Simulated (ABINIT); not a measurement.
Runs of ABINIT 10.8.3 (patched build) on HfS2. It takes space group P-3m1 (No. 164, trigonal). The conventional cell has a = 3.640 Å, b = 3.640 Å, c = 6.056 Å, α = 90.00°, β = 90.00°, γ = 120.00°. Hf (site symmetry -3m) is surrounded by 6 S at 2.54 Å. S (site symmetry 3m) is surrounded by 3 Hf at 2.54 Å. The cell is a database's computed one.

```tsv
level	gap on the mesh (eV)	pressure (GPa)	largest force (eV/Å)
RPBE	1.29	(b)	0.27
PW91	1.21	1.3	(a)
BLYP	1.25	5.3	0.38
AM05	1.15	-1.5	0.13
PBEsol	1.13	-1.7	0.05
revPBE	1.27	3.2	0.23
WC	1.14	-1.5	0.04
LDA	1.06	-4.1	0.23
```

Alike in all rows: task single point; potentials or basis JTH PAW PBE v2.0; no spin polarisation; cell as given; k mesh 8 × 8 × 5; cutoff (eV) 653; smearing fermi-dirac 0.05 eV.

Task: Fill in the values left out.

Result: (a) 0.14; (b) 3.7.

Caveats: the PAW data sets were made with another functional, which shifts forces and pressure a little; spin-orbit coupling is left out, which moves the levels of the heavy elements; an odd mesh through Γ misses points on the zone boundary, where band edges often lie; this functional lacks dispersion, which binds the layers, so the pressure and a relaxed spacing across them are unreliable (some runs).

A k mesh can miss the band edges, and the runs leave out spin-orbit coupling on Hf.

Runs at the PBE level aren't shown here.

Run times: 8 timed runs behind this (inputs of 3 atoms) needed 55 to 64 s of wall time each (median 58 s), on one thread of Arm Neoverse V2. For example: LDA single point, 55 s; BLYP single point, 56 s; RPBE single point, 57 s; WC single point, 58 s; AM05 single point, 64 s; PBEsol single point, 64 s. The times give a sense of scale, and aren't a controlled comparison. The hosts were shared with other jobs.
